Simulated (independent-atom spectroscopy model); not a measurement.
Model calculation of the refractive index n = 1 − δ + i β from Henke atomic scattering factors, independent atoms; the tables cover 30 eV to 30 keV.

The intended calculation: CaCd, density 4.581 g/cm³, photon energy 1486.7 eV.

Task: The run returned δ = 3.485e-01 and β = 8.069e-02. What was wrong with the input?

Result: The density was typed in kg/m³, 1000 times too large, and δ and β scale with it. The sound input gives δ = 3.485e-04 and β = 8.069e-05. The typed input was:

```yaml
formula: CaCd
density: 4581   # g/cm3
photon_energy: 1486.7   # eV
```
